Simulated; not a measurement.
# E(q) of GdTl₃ (Pm-3m)

```yaml
crystal:
  lattice:
    - [4.69000, 0.00000, 0.00000]
    - [0.00000, 4.69000, 0.00000]
    - [0.00000, 0.00000, 4.69000]
  atoms:
    - { symbol: Gd, position: [0.00000, 0.00000, 0.00000] }
    - { symbol: Tl, position: [0.00000, 0.50000, 0.50000] }
    - { symbol: Tl, position: [0.50000, 0.00000, 0.50000] }
    - { symbol: Tl, position: [0.50000, 0.50000, 0.00000] }
```

The source of the geometry is a structure as deposited in COD; atoms and cell stay fixed.

Settings: PBE, 6×6×6 k mesh, Fermi–Dirac smearing of 0.05 eV. PAW means the program on its default frozen-core files. Site moments are integrated in spheres about the atoms. Start moments (μB): Gd1 7.

Flat spirals without spin–orbit coupling: moments start in the xy plane and turn about z by q·R from cell to cell, and their directions inside a cell are free. q runs from Γ to X = (0.000, 0.500, 0.000) in reciprocal cell vectors. Energies count from each method's run at q = 0. Each q is a vector of the k mesh, and the mesh is shifted by q/2 where needed, so that both spin components are sampled on the same points as at q = 0. In the program a GGA is taken by the program's default for non-collinear spins.

```tsv
fraction of Γ–X	q (1/Å)	ΔF PAW (meV/cell)	largest moment, PAW (μB)
0.000	0.000	0.0	7.00
0.333	0.223	-3.9	7.00
0.667	0.447	?	7.01
1.000	0.670	?	7.01
```

Problem. What belongs in the row "1.000", column "ΔF PAW (meV/cell)"?

Solution. -16.1.

Problem. Give the missing entry: row "0.667", column "ΔF PAW (meV/cell)".

Solution. -12.1.

The lowest point lies at 1.000 of the way, 16.1 meV/cell under q = 0, so the antiferromagnetic state at the zone boundary wins along this line.

Without U a semilocal functional puts the f levels too near the Fermi level, which can change moments and the order of magnetic states; site and cell moments are spin moments. Spin–orbit coupling is left out although heavy atoms are present. With open f shells a run can end in a state that isn't the lowest. The magnetic state is the one that this cell and start allow. It needn't be the compound's measured order, which may need a larger cell or be absent.

Timing: 4 timed runs behind this (inputs of 4 atoms) took 43 to 87 s of wall time each, on 2 threads of Intel Xeon Platinum 8375C (Ice Lake). Launch command: `dft run input.yaml --threads 2 --pin off --max-ram 6144MiB --backend cpu --events-out ev --progress --plain --runs-dir out`. The hosts were shared, so the times are rough. The program was a development build.
